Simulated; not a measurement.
**LaCN2F (Cmcm): the equilibrium volume**

At what volume is LaCN2F (Cmcm) free of pressure?

Computed with an electronic-structure code (DFT PBE, scalar-relativistic, plane waves, PAW, unless a step's input says otherwise).

**1. Starting point**

Symmetry: Cmcm, No. 63, orthorhombic system. The conventional cell has a = 3.911 Å, b = 8.805 Å, c = 7.892 Å, α = 90.00°, β = 90.00°, γ = 90.00°. C (site symmetry 2/m) is surrounded by 2 N at 1.23 Å. Around F (site symmetry m2m) lie 3 La at 2.61 to 2.67 Å. La (site symmetry m2m) has 3 F at 2.61 to 2.67 Å and 6 N at 2.62 to 2.71 Å as nearest neighbours. N (site symmetry m) has 1 C at 1.23 Å as nearest neighbours.

Coordinates:

```cif
data_structure
_symmetry_space_group_name_H-M 'P 1'
_symmetry_Int_Tables_number 1
_cell_length_a 4.8174
_cell_length_b 4.8174
_cell_length_c 7.8925
_cell_angle_alpha 90.000
_cell_angle_beta 90.000
_cell_angle_gamma 132.102
_cell_volume 135.90
loop_
_atom_site_label
_atom_site_type_symbol
_atom_site_fract_x
_atom_site_fract_y
_atom_site_fract_z
_atom_site_occupancy
C1 C 0.50000 0.50000 0.50000 1
C2 C 0.50000 0.50000 0.00000 1
F1 F 0.08119 0.91881 0.75000 1
F2 F 0.91881 0.08119 0.25000 1
La1 La 0.22218 0.77782 0.25000 1
La2 La 0.77782 0.22218 0.75000 1
N1 N 0.63208 0.36792 0.05262 1
N2 N 0.36792 0.63208 0.55262 1
N3 N 0.63208 0.36792 0.44738 1
N4 N 0.36792 0.63208 0.94738 1
```

**2. At the starting volume (PBE, 6×6×2 mesh)**

Input file input.yaml:

```yaml
crystal:
  lattice:
    - [1.95547895, -4.40261687, 0.0]
    - [1.95547895, 4.40261687, 0.0]
    - [0.0, 0.0, 7.89248245]
  atoms:
    - { symbol: C, position: [0.5, 0.5, 0.5] }
    - { symbol: C, position: [0.5, 0.5, 0.0] }
    - { symbol: F, position: [0.08119, 0.91881, 0.75] }
    - { symbol: F, position: [0.91881, 0.08119, 0.25] }
    - { symbol: La, position: [0.222184, 0.777816, 0.25] }
    - { symbol: La, position: [0.777816, 0.222184, 0.75] }
    - { symbol: "N", position: [0.632076, 0.367924, 0.052619] }
    - { symbol: "N", position: [0.367924, 0.632076, 0.552619] }
    - { symbol: "N", position: [0.632076, 0.367924, 0.447381] }
    - { symbol: "N", position: [0.367924, 0.632076, 0.947381] }
basis:
  ecutwfc: 420
kpoints:
  mp_grid: { grid: [6, 6, 2] }
hamiltonian:
  xc: pbe
scf:
  occupations: { method: gaussian, width: 0.1 }
output:
  forces: true
  stress: true
  eigenvalues: true
```

Started as:

```sh
$ dft run input.yaml --threads 8 --pin off --max-ram 14336MiB --backend cpu --events-out ev --progress --plain --runs-dir out
```

Log:

```text
Warning: RAYON_NUM_THREADS=8 ignored (pool sized by the plan → 8); use --threads N
Engine: dft, x86_64-unknown-linux-gnu
Pseudopotentials: kind: paw
Pseudopotential: C, paw, valence charge 4, recommended cutoff 420 eV (normal), C.paw
Pseudopotential: F, paw, valence charge 7, recommended cutoff 420 eV (normal), F.paw
Pseudopotential: La, paw, valence charge 11, recommended cutoff 420 eV (normal), La.paw
Pseudopotential: N, paw, valence charge 5, recommended cutoff 420 eV (normal), N.paw
Functional definition: PBE
  parameter kappa = 0.804
  parameter beta = 0.06672455060314922
  exchange = pbe_x(kappa = kappa, mu = beta*pi^2/3)
  correlation = pbe_c(beta = beta)
Crystal: 10 atoms, lattice volume = 135.896 Å³
Basis set: ecut = 420 eV, 2655 PW (Γ), exchange–correlation on 72×72×108 points (8 copies of the dense FFT grid, shifted against one another)
Bands: 42, of which v1, the nominal top of the filled ones, is band 32 counted from 1 (31 counted from 0)
Symmetry: 8 space group operations
Space group: Cmcm (ITA 63), of the structure as read, at distance tolerance 5.1e-5 Å
k-points: 26 of 72
Non-local potential: C, projectors of the file, l = 0: 2, l = 1: 2, l = 2: 1
Non-local potential: F, projectors of the file, l = 0: 2, l = 1: 2, l = 2: 1
Non-local potential: La, projectors of the file, l = 0: 3, l = 1: 2, l = 2: 2, l = 3: 3
Non-local potential: N, projectors of the file, l = 0: 2, l = 1: 2, l = 2: 1
PAW form: soft (Blöchl's): semilocal exchange-correlation on the pseudo side does not see the compensation charge
PAW one-centre angular grid: C, 110 points (default); XC on 64 Gauss nodes
PAW one-centre angular grid: F, 110 points (default); XC on 64 Gauss nodes
PAW one-centre angular grid: La, 590 points (default); XC on 64 Gauss nodes
PAW one-centre angular grid: N, 110 points (default); XC on 64 Gauss nodes
Initial density: superposition of atomic densities (neutral atoms: chi_scale 0, normalization atom), corrected by the library's trained network
Initial wavefunctions: pseudopotential atomic-orbital guess
Functional: x = pbe(κ = 0.804, μ = 0.2195149727645171), c = pbe(β = 0.06672455060314922)
SCF iter   1: F=—  HF=-16165.972477 eV  |F-HF|=—  |Δ(HF+E_count)|=         —  Δρ=3.23e-3  dr2=6.99e-3  ethr=1.77e-3  ⟨swp⟩=4.1  Hψ=4263  notcnv=0
preconditioner: auto → Resta (q_TF=auto, 2.407 Å⁻¹)  ε∞=5.0  [insulator: Δε(μ)=2.704 eV  Ē_g=12.320 eV  σ=0.100 eV  W_gap=1.00  n_scr=36 (ndim 8)  ℏωp=24.7 eV  f_vac=0.014  D(μ)=0.00/eV (n_scr^D=0)  ε∞_Penn≈5.0]
SCF iter   2: F=—  HF=-16165.978387 eV  |F-HF|=—  |Δ(HF+E_count)|=   5.91e-3  Δρ=1.81e-3  dr2=1.58e-3  ethr=1.09e-5  ⟨swp⟩=2.0  Hψ=2098  notcnv=0  defer=2
SCF iter   3: F=—  HF=-16165.980917 eV  |F-HF|=—  |Δ(HF+E_count)|=   2.53e-3  Δρ=6.88e-4  dr2=3.73e-4  ethr=2.46e-6  ⟨swp⟩=2.7  Hψ=2097  notcnv=0  defer=2
SCF iter   4: F=—  HF=-16165.981077 eV  |F-HF|=—  |Δ(HF+E_count)|=   1.60e-4  Δρ=1.57e-4  dr2=2.08e-5  ethr=5.82e-7  ⟨swp⟩=2.0  Hψ=1790  notcnv=0  defer=2
SCF iter   5: F=—  HF=-16165.981077 eV  |F-HF|=—  |Δ(HF+E_count)|=   5.02e-7  Δρ=6.73e-5  dr2=4.35e-6  ethr=3.26e-8  ⟨swp⟩=2.0  Hψ=1789  notcnv=0  defer=2
SCF iter   6: F=—  HF=-16165.981080 eV  |F-HF|=—  |Δ(HF+E_count)|=   3.21e-6  Δρ=1.99e-5  dr2=3.95e-7  ethr=6.80e-9  ⟨swp⟩=2.0  Hψ=1835  notcnv=0  defer=2
SCF iter   7: F=-16165.981081 eV  HF=-16165.981081 eV  |F-HF|=4.71e-8  |Δ(HF+E_count)|=   5.05e-7  Δρ=4.66e-6  dr2=2.09e-8  ethr=1.56e-10  ⟨swp⟩=10.3  Hψ=5425  notcnv=0
SCF 1 converged in 7 iterations: F = -16165.981081 eV  dr2 = 2.09e-8
SCF converged after 7 iterations
Free energy (F): -16165.981081 eV
Harris-Foulkes:  -16165.981081 eV  (|F-HF|=4.71e-8)
Internal energy: -16165.981081 eV  (E = F + TS)
E sigma→0 (E₀):  -16165.981081 eV
Fermi energy:    9.103335 eV
--- Per-component energies (eV) ---
  E_band       = -158.163477
  E_kinetic    = 1492.510152
  E_local      = -2868.954307  (includes V_loc(G=0)·N_el)
  E_nonlocal   = 579.801141
  E_hartree    = 954.523019
  E_xc         = -771.699383
  E_vxc        = -919.435062  (∫ρ·V_xc dr)
  E_paw        = -11942.679073  (= ΣΔE_a)
  E_vpaw       = -351.133869  (= ΣTr[D̂ρ^β])
  E_aug_tail   = 0.004498  (compensation charges beyond the density's cutoff)
  E_ewald      = -3609.487129
  E_smearing   = -0.000000  (= −TS)
  E_closure    = 0.000000  (closes the sum)
  Σ components = -16165.981081   (vs F -16165.981081, Δ=0.00e0)
--- Forces (eV/Å), atoms counted from 1 ---
  atom   1  C      0.00000000     0.00000000    -0.00000000
  atom   2  C      0.00000000     0.00000000     0.00000000
  atom   3  F      0.00000000    -0.06465108     0.00000000
  atom   4  F      0.00000000     0.06465108     0.00000000
  atom   5  La     0.00000000     0.00188921     0.00000000
  atom   6  La     0.00000000    -0.00188921     0.00000000
  atom   7  N      0.00000000     0.33489369    -0.11490311
  atom   8  N      0.00000000    -0.33489369    -0.11490311
  atom   9  N      0.00000000     0.33489369     0.11490311
  atom  10  N      0.00000000    -0.33489369     0.11490311
  max |Σ_I F_I| component: 5.55e-17 eV/Å
--- Stress (GPa, compression-positive) ---
       -0.769404       0.000000       0.000000
        0.000000      -2.580846       0.000000
        0.000000       0.000000      -0.782758
  P = ⅓ Tr σ = -1.3777 GPa (-13.777 kbar)
--- Band table (eV; the first three rows and the last of 26) ---
  k-point 0: bands = ["-23.5381", "-23.5094", "-14.1770", "-14.1634", "-10.4612", "-10.0698", "-8.5172", "-8.0547", "-7.2444", "-7.0532", "-6.9898", "-6.9260", "-6.8502", "-6.6645", "1.1593", "2.4268", "2.4998", "2.7993", "3.0186", "3.1628", "3.3951", "3.9044", "4.0471", "4.1709", "4.4902", "4.8043", "4.8190", "5.1018", "5.5978", "5.7232", "6.4101", "6.8514", "11.0179", "11.1886", "11.2320", "11.2493", "11.2637", "11.2700", "11.2824", "11.2867", "11.2876", "11.3231"]
  k-point 1: bands = ["-23.5238", "-23.5238", "-14.1704", "-14.1704", "-10.2732", "-10.2732", "-8.3308", "-8.3308", "-6.9999", "-6.9999", "-6.9581", "-6.9581", "-6.8546", "-6.8546", "1.6216", "1.6216", "2.8992", "2.8992", "3.0023", "3.0023", "3.4902", "3.4902", "4.4215", "4.4215", "4.5761", "4.5761", "4.7808", "4.7808", "6.0706", "6.0706", "6.2730", "6.2730", "11.1164", "11.1164", "11.2173", "11.2173", "11.2300", "11.2300", "11.3116", "11.3116", "11.3245", "11.3245"]
  k-point 2: bands = ["-23.5202", "-23.4953", "-14.2026", "-14.1894", "-10.3773", "-10.1150", "-8.5652", "-8.0946", "-7.2413", "-7.1333", "-7.1089", "-6.9998", "-6.8238", "-6.5744", "1.4375", "2.2965", "2.3537", "2.9010", "3.0217", "3.2010", "3.2193", "3.7748", "4.0826", "4.2420", "4.4930", "4.6920", "4.7185", "4.9798", "5.8056", "6.1308", "6.5516", "6.7846", "10.9884", "11.1845", "11.1939", "11.2064", "11.2168", "11.2571", "11.2636", "11.3074", "11.3075", "11.3286"]
  k-point 25: bands = ["-23.5060", "-23.5060", "-14.3170", "-14.3170", "-10.0969", "-10.0969", "-8.7152", "-8.7152", "-6.9926", "-6.9926", "-6.8510", "-6.8510", "-6.5373", "-6.5373", "2.1715", "2.1715", "2.6010", "2.6010", "3.0761", "3.0761", "3.1203", "3.1203", "3.9677", "3.9677", "4.2568", "4.2568", "4.7752", "4.7752", "7.0710", "7.0710", "7.1806", "7.1806", "10.8660", "10.8660", "11.1930", "11.1930", "11.2125", "11.2125", "11.3439", "11.3439", "11.3449", "11.3449"]
```

Wall time 0.9 s (8 threads of Intel Xeon 6975P-C (Granite Rapids), shared host); peak memory 0.73 GiB.

Read off: volume 13.590 Å³/atom, pressure -1.38 GPa, gap on the mesh 2.68 eV.

[end of part 1 of 2]
